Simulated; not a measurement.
Computed with DFT PBE, scalar-relativistic, plane waves, PAW. Cutoff 420 eV, Γ-centred meshes of about 0.25 Å⁻¹ or finer for metals and 0.3 Å⁻¹ for insulators (2π included), Gaussian smearing. Collinear spin where magnetic atoms keep a moment.

Temperature and zero-point effects are left out.

Two forms of GdTaO4 were relaxed alike.

A. (ferromagnetic moments up to 6.8 μB)

```xyz
12
Lattice="5.1975 0.0000 0.0000 0.0000 5.5827 0.0000 -0.6311 0.0000 5.3495" Properties=species:S:1:pos:R:3 pbc="T T T"
Gd   -0.1578    4.2845    1.3374
Gd   -0.4734    1.2982    4.0121
Ta    2.4410    1.7346    1.3374
Ta    2.1254    3.8481    4.0121
O     3.6377    0.5078    2.1134
O     1.2442    0.5078    0.5613
O     3.7797    2.4259    0.0214
O     1.1022    2.4259    2.6534
O     0.9286    5.0748    3.2361
O     3.3222    5.0748    4.7882
O     3.4641    3.1568    2.6961
O     0.7867    3.1568    5.3281
```

B. (ferromagnetic moments up to 6.8 μB)

```xyz
12
Lattice="3.5521 -5.6022 0.0000 3.5521 5.6022 0.0000 -3.3231 0.0000 3.8998" Properties=species:S:1:pos:R:3 pbc="T T T"
Gd    1.0598   -4.1281    2.9249
Gd    2.7213    4.1281    0.9750
Ta    1.0598    1.1291    2.9249
Ta    2.7213   -1.1291    0.9750
O    -0.3384    2.3251    3.2766
O     2.4579    2.3251    2.5732
O     0.8662    0.3583    1.1428
O     4.5765    0.3583    0.8071
O     4.1195   -2.3251    0.6233
O     1.3232   -2.3251    1.3266
O     2.9149   -0.3583    2.7570
O    -0.7954   -0.3583    3.0927
```

Question: Which form is favoured at zero pressure, and by what margin per atom?

Answer: A is lower, by 5 meV/atom. A has space group P2/c (No. 13), 12.9 Å³/atom and a gap of 3.33 eV on its mesh; B has space group C2/c (No. 15), 12.9 Å³/atom and a gap of 3.30 eV. Counting O atoms around Gd and Ta (those within 1.25 times the shortest such distance or 1.15 times the sum of covalent radii, 1.27 where that leaves under three; a plus sign parts nearer from farther groups), A and B both have Gd 8, Ta 4+2. Both come from trial cells of a structure search. A has the structure into which a cell as deposited in COD relaxes.

Spin–orbit coupling, which can matter for Ta, is left out. Kohn–Sham gaps at this level usually fall short of measured ones. The 4f shell of Gd is treated without a Hubbard U, which places its levels poorly. Another magnetic order may lie lower. With atoms moved at random, A came back. B had no clear such test and can be a saddle point.

Timing: 3 of the runs behind this (PBE cell relaxation; inputs of 12 atoms) took 5.8 to 17 min of wall time each, on one thread of Intel Xeon at 2.7 GHz. Launch command: `dft run input.yaml --threads 1 --pin off --max-ram 2560MiB --backend cpu --events-out ev --progress --plain --runs-dir out`. The hosts were shared, so the times are rough. The program was a development build.
